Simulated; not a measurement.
I need a comparison of functionals at one structure of SnP, space group Fm-3m. Use the Python package of the program (0.2.0). Use (first run): LDA, PAW, the default cutoff (420 eV here), 7×7×7 k-points, cold smearing of 0.15 eV. The script varies functional: lda, pbesol, blyp.

```cif
data_structure
_symmetry_space_group_name_H-M 'P 1'
_symmetry_Int_Tables_number 1
_cell_length_a 3.9306
_cell_length_b 3.9306
_cell_length_c 3.9306
_cell_angle_alpha 60.000
_cell_angle_beta 60.000
_cell_angle_gamma 60.000
_cell_volume 42.94
loop_
_atom_site_label
_atom_site_type_symbol
_atom_site_fract_x
_atom_site_fract_y
_atom_site_fract_z
_atom_site_occupancy
Sn1 Sn 0.50000 0.50000 0.50000 1
P1 P 0.00000 0.00000 0.00000 1
```

`xc.py`
```python
import dft as az
from tabulate import tabulate

KSPACING = 0.32
FILLING = "cold"
WIDTH_EV = 0.15

lattice = az.Lattice.of(
    (0.0, 2.779336, 2.779336),
    (2.779336, 0.0, 2.779336),
    (2.779336, 2.779336, 0.0),
)
sites = [
    ("Sn", (0.5, 0.5, 0.5)),
    ("P", (0.0, 0.0, 0.0)),
]
crystal = az.Crystal(lattice=lattice)
for symbol, position in sites:
    crystal = crystal.atom(symbol, position)

setup = crystal.calculation().kpoints(spacing=KSPACING).occupations(FILLING, width=WIDTH_EV)

rows = []
for value in ["lda", "pbesol", "blyp"]:
    rep = setup.functional(value).run().report
    rows.append((value, rep["free_energy_ev"] / len(rep["lattice"]["sites"]), rep["n_iterations"], rep["n_kpoints"]))

print(tabulate(rows, headers=["functional", "F/atom (eV)", "iterations", "k-points"], floatfmt=".4f", tablefmt="github"))
```

`python xc.py` gives:
```text
DeckWarning: basis.ecutwfc = 420 eV, auto-derived from the records' recommended cutoffs: set by Sn (normal level)
| functional   |   F/atom (eV) |   iterations |   k-points |
|--------------|---------------|--------------|------------|
| lda          |    -3302.7830 |            7 |         20 |
| pbesol       |    -3344.9537 |            7 |         20 |
| blyp         |    -3400.0052 |            6 |         20 |
```
(Warnings from the package without file and line.)

Caveats:
- BLYP can be off by several per cent in the lattices of metals, and by several GPa in the pressure at a fixed cell.
- The mesh is modest for a metal, so energies can be off by several to tens of meV an atom and pressures by half a GPa or more; differences at equal mesh fare better.
- The structure comes from a database of computed cells and needn't be a stable or known phase.
- Total energies of different functionals can't be compared; pressures, moments and gaps at this one structure can.
- It ran for 2.5 s on 1 thread of Arm Neoverse V2 (shared host), peak memory 0.34 GiB.

(Lines on the test bed's own set-up are left out of the output.)
